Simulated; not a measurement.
# ThP: frozen-core PAW against all-electron methods

```xyz
2
Lattice="0.0000 2.9135 2.9135 2.9135 0.0000 2.9135 2.9135 2.9135 0.0000" Properties=species:S:1:pos:R:3 pbc="T T T"
Th    0.0000    0.0000    0.0000
P     2.9135    2.9135    2.9135
```

Atoms are numbered in the order listed.

The cell is COD entry 2300553, as deposited and not checked against the literature; nothing was relaxed.

Spin–orbit coupling is left out, though it moves levels of the heavy atoms by tenths of an eV or more.

Methods: DFT, r2SCAN, PAW with the program's default frozen-core files, scalar-relativistic; DFT, r2SCAN, all-electron LAPW, scalar-relativistic.

For PAW: a Γ-centred 12×12×12 k mesh, Fermi–Dirac smearing of 0.03 eV, cutoff 500 eV, no spin polarisation; the PAW files were made with PBE, and the program remakes their frozen cores for this functional. LAPW targets a basis error of 0.25 meV/atom. The runs share mesh, smearing and spin set-up. Plane-wave (PAW) pressures include the program's estimate of the Pulay term.

Stress and pressure are positive in compression.

Levels count from the Fermi level.

| quantity | PAW | LAPW |
| --- | --- | --- |
| pressure (GPa) | 2.56 | 2.60 |
| highest filled level at W (eV) | -2.546 | -2.547 |
| lowest empty level at W (eV) | 0.584 | 0.584 |
| highest filled level at L (eV) | -3.869 | -3.870 |
| lowest empty level at L (eV) | 1.091 | 1.093 |
| highest filled level at K (eV) | -0.535 | -0.536 |
| lowest empty level at K (eV) | 1.808 | 1.810 |

Of two timed runs behind this (inputs of 2 atoms), the shorter needed 9.2 s of wall time and the longer 42 s, on one thread of Intel Xeon Platinum 8488C (Sapphire Rapids). Launch command: `dft run input.yaml --threads 1 --pin off --max-ram 2048MiB --backend cpu --events-out ev --progress --plain --runs-dir out`. The hosts were shared with other jobs. The program was a development build.
